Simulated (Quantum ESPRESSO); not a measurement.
# MnCuO2 (Crednerite) (C2/m) in Quantum ESPRESSO: equation of state, part 2 of 2

Quantum ESPRESSO 7.5. Earlier steps stand in the parts before.

### 5 Single point, PBEsol, collinear spin, ferromagnetic start, 11.38 Å³/atom

The COD entry that gives the cell may itself be a prediction, so a difference from it is no test against experiment.

pw.in reads:

```
&CONTROL
  calculation = 'scf'
  prefix = 'pwscf'
  outdir = './tmp'
  pseudo_dir = './pseudo'
  tstress = .true.
  disk_io = 'nowf'
/
&SYSTEM
  ibrav = 0
  nat = 4
  ntyp = 3
  ecutwfc = 56
  ecutrho = 448
  nbnd = 35
  occupations = 'smearing'
  smearing = 'fd'
  degauss = 0.00367493
  nspin = 2
  starting_magnetization(1) = 0.0316
  starting_magnetization(2) = 0.2667
  starting_magnetization(3) = 0
/
&ELECTRONS
  conv_thr = 8d-10
  electron_maxstep = 120
  mixing_beta = 0.3
/
ATOMIC_SPECIES
Cu    63.5460 cu_pbesol_v1.2.uspp.F.UPF
Mn    54.9380 mn_pbesol_v1.5.uspp.F.UPF
O     15.9990 o_pbesol_v1.2.uspp.F.UPF
CELL_PARAMETERS angstrom
   2.7650000000   -1.4420000000    0.0000000000
   2.7650000000    1.4420000000    0.0000000000
  -1.4867050749    0.0000000000    5.7075486875
ATOMIC_POSITIONS crystal
Cu     0.5000000000    0.5000000000    0.5000000000
Mn     0.0000000000    0.0000000000    0.0000000000
O      0.5840000000    0.5840000000    0.8570000000
O      0.4160000000    0.4160000000    0.1430000000
K_POINTS automatic
10 10 5 0 0 0
```

Run with:

```sh
$ OMP_NUM_THREADS=1 mpirun -n 2 pw.x -nk 2 -in pw.in > pw.out
```

Wall time 5.4 min (2 MPI ranks of Intel Xeon at 2.70GHz, shared host); peak memory 0.64 GiB.

Results (log left out):

```
Free energy                                           : -9238.3309 eV
Pressure                                              : 14.6 GPa
Band gap on the k mesh                                : none (metal or under the smearing width)
Net moment                                            : 3.79 μB per cell
Absolute moment                                       : 3.82 μB per cell
Site moments                                          : Cu +0.03; Mn +2.85; O +0.08 μB
Valence electrons inside the program's atomic spheres : Cu 16.67; Mn 11.48; O 5.01
```

Caveat: semilocal functionals often make such compounds metallic where correlation or magnetic order opens a gap, which also shifts bond lengths; only a ferromagnetic start was run, and an antiferromagnetic order may lie lower in energy.

### 6 Single point, PBEsol, collinear spin, ferromagnetic start, 11.61 Å³/atom

pw.in, as its differences from that of step 5:

```diff
@@ -33,5 +33,5 @@
 CELL_PARAMETERS angstrom
-   2.7650000000   -1.4420000000    0.0000000000
-   2.7650000000    1.4420000000    0.0000000000
-  -1.4867050749    0.0000000000    5.7075486875
+   2.7833117919   -1.4515499472    0.0000000000
+   2.7833117919    1.4515499472    0.0000000000
+  -1.4965510908    0.0000000000    5.7453481248
 ATOMIC_POSITIONS crystal
```

Potentials or basis: GBRV 1.5 PBEsol.

Run with:

```sh
$ OMP_NUM_THREADS=1 mpirun -n 2 pw.x -nk 2 -in pw.in > pw.out
```

Wall time 5.8 min (2 MPI ranks of Intel Xeon at 2.70GHz, shared host); peak memory 0.66 GiB.

It converged, with:

- Free energy: -9238.4044 eV
- Pressure: 10.8 GPa
- Band gap on the k mesh: none (metal or under the smearing width)
- Net moment: 3.82 μB per cell
- Absolute moment: 3.86 μB per cell
- Site moments: Cu +0.03; Mn +2.89; O +0.08 μB
- Valence electrons inside the program's atomic spheres: Cu 16.70; Mn 11.51; O 5.03

Caveat: semilocal functionals often make such compounds metallic where correlation or magnetic order opens a gap, which also shifts bond lengths; only a ferromagnetic start was run, and an antiferromagnetic order may lie lower in energy.

### 7 Single point, PBEsol, collinear spin, ferromagnetic start, 11.83 Å³/atom

pw.in, as its differences from that of step 6:

```diff
@@ -33,5 +33,5 @@
 CELL_PARAMETERS angstrom
-   2.7833117919   -1.4515499472    0.0000000000
-   2.7833117919    1.4515499472    0.0000000000
-  -1.4965510908    0.0000000000    5.7453481248
+   2.8013857516   -1.4609758603    0.0000000000
+   2.8013857516    1.4609758603    0.0000000000
+  -1.5062692273    0.0000000000    5.7826566255
 ATOMIC_POSITIONS crystal
```

Run with:

```sh
$ OMP_NUM_THREADS=1 mpirun -n 2 pw.x -nk 2 -in pw.in > pw.out
```

It took 5.9 min on 2 MPI ranks of Intel Xeon at 2.70GHz, shared host; peak memory 0.68 GiB.

The run converged. Its results:

* Free energy: -9238.4574 eV
* Pressure: 7.3 GPa
* Band gap on the k mesh: none (metal or under the smearing width)
* Net moment: 3.85 μB per cell
* Absolute moment: 3.89 μB per cell
* Site moments: Cu +0.03; Mn +2.93; O +0.07 μB
* Valence electrons inside the program's atomic spheres: Cu 16.73; Mn 11.54; O 5.05

Caveat: semilocal functionals often make such compounds metallic where correlation or magnetic order opens a gap, which also shifts bond lengths; only a ferromagnetic start was run, and an antiferromagnetic order may lie lower in energy.

### 8 Single point, PBEsol, collinear spin, ferromagnetic start, 12.06 Å³/atom

pw.in, as its differences from that of step 7:

```diff
@@ -33,5 +33,5 @@
 CELL_PARAMETERS angstrom
-   2.8013857516   -1.4609758603    0.0000000000
-   2.8013857516    1.4609758603    0.0000000000
-  -1.5062692273    0.0000000000    5.7826566255
+   2.8192294540   -1.4702816899    0.0000000000
+   2.8192294540    1.4702816899    0.0000000000
+  -1.5158635575    0.0000000000    5.8194898264
 ATOMIC_POSITIONS crystal
```

Run with:

```sh
$ OMP_NUM_THREADS=1 mpirun -n 2 pw.x -nk 2 -in pw.in > pw.out
```

It took 6.2 min on 2 MPI ranks of Intel Xeon at 2.70GHz, shared host; peak memory 0.68 GiB.

The run converged. Its results:

- Free energy: -9238.4914 eV
- Pressure: 4.1 GPa
- Band gap on the k mesh: none (metal or under the smearing width)
- Net moment: 3.87 μB per cell
- Absolute moment: 3.91 μB per cell
- Site moments: Cu +0.02; Mn +2.96; O +0.07 μB
- Valence electrons inside the program's atomic spheres: Cu 16.75; Mn 11.57; O 5.07

Caveat: semilocal functionals often make such compounds metallic where correlation or magnetic order opens a gap, which also shifts bond lengths; only a ferromagnetic start was run, and an antiferromagnetic order may lie lower in energy.

### 9 Equation of state, PBEsol, collinear spin, ferromagnetic start

Potentials or basis: GBRV 1.5 PBEsol.

This step only gathers the single runs of the series.

What came out:

```yaml
Equilibrium_volume: "12.39 Å³/atom (rough: see the caveat)"
Bulk_modulus_at_fixed_shape_and_positions: 155 GPa (rough)
```

Energy against volume, from the lowest point:
| volume (Å³/atom) | energy (meV/atom) |
| --- | --- |
| 10.696 | 130.28 |
| 10.923 | 94.07 |
| 11.151 | 64.12 |
| 11.378 | 40.14 |
| 11.606 | 21.75 |
| 11.834 | 8.50 |
| 12.061 | 0.00 |

Caveat: the minimum lies near or beyond the end of the volumes run; the cell was scaled at fixed shape and fractional positions, which overstates the stiffness of a crystal with free parameters, most of all of layers and chains.
